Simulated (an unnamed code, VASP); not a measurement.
## TiSe2: VASP beside the unnamed code

```
Se Ti
1.0
     3.53600    0.00000    0.00000
    -1.76800    3.06227    0.00000
     0.00000    0.00000    6.00400
Se Ti
2 1
Direct
  0.66667 0.33333 0.74480
  0.33333 0.66667 0.25520
  0.00000 0.00000 0.00000
```

Alike in both runs: task single point; functional PBE; k mesh 9 × 9 × 5; occupations gaussian, width 0.023 eV; no spin polarisation.

|  | VASP | unnamed code |
| --- | --- | --- |
| version | VASP 6.6.1 | unnamed code |
| potentials or method | VASP PAW PBE potentials, release 64 (Se, Ti_sv) | unnamed-code PAW |
| plane-wave cutoff (eV) | 520 | 420 |
| valence electrons in the cell | 24 | 44 |

The unnamed code gave:

* gap on the k mesh at the Fermi level (eV): none
* pressure (GPa): 1.4
* largest component of the traceless stress (GPa): 0.78
* rms of the force components (eV/Å): 0.034

Which values does VASP return?

gap on the k mesh at the Fermi level (eV): none; pressure (GPa): 1.5; largest component of the traceless stress (GPa): 0.79; rms of the force components (eV/Å): 0.042.

Atom by atom the forces differ by 0.008 eV/Å (rms over components). A gap of «none» marks a metal or a gap that the smearing closes. The two sets of potentials don't hold the same shells in valence.

Caveats: this functional lacks dispersion, which binds the layers, so the pressure and a relaxed spacing across them are unreliable.

Cost of the runs:

- unnamed code: 9.7 s of wall time on 2 threads of an Intel Xeon at 2.5 GHz (Skylake/Cascade Lake), started by `dft run input.yaml --threads 2 --pin off --max-ram 5632MiB --backend cpu --events-out ev --progress --plain --runs-dir out`.

Each run was timed once on a shared host, so it is rough. A run may also have computed things that aren't shown. The unnamed code was a development build.
